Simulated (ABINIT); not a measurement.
HfS2, 3 atoms in the cell. Symmetry: P-3m1, No. 164, trigonal system. The conventional cell has a = 3.640 Å, b = 3.640 Å, c = 6.056 Å, α = 90.00°, β = 90.00°, γ = 120.00°. Hf (site symmetry -3m) is surrounded by 6 S at 2.54 Å. S (site symmetry 3m) is surrounded by 3 Hf at 2.54 Å. The cell is a database's computed one.

```yaml
Program: ABINIT 10.8.3 (patched build)
Task: band structure
Functional: revPBE
Potentials_or_basis: JTH PAW PBE v2.0
Cutoff: 544 eV
k_mesh: 8 × 8 × 5
Occupations: fermi-dirac, width 0.05 eV
Spin: spin-orbit coupling, no magnetisation
Fine-grid_cutoff: 1088.46 eV
```

Potentials or basis: JTH PAW PBE v2.0.

Launch:

```console
$ abinit run.abi > log 2>&1
```

Hardware: 1 thread of Arm Neoverse V2, with other jobs on the host.

How long does it take, and how much memory?

Wall time 9.9 min on 1 thread of Arm Neoverse V2, with other jobs on the host, peak memory 0.36 GiB. Counts: scf iterations 14, mpi ranks 1, k points 59, bands 32, plane waves 2020.
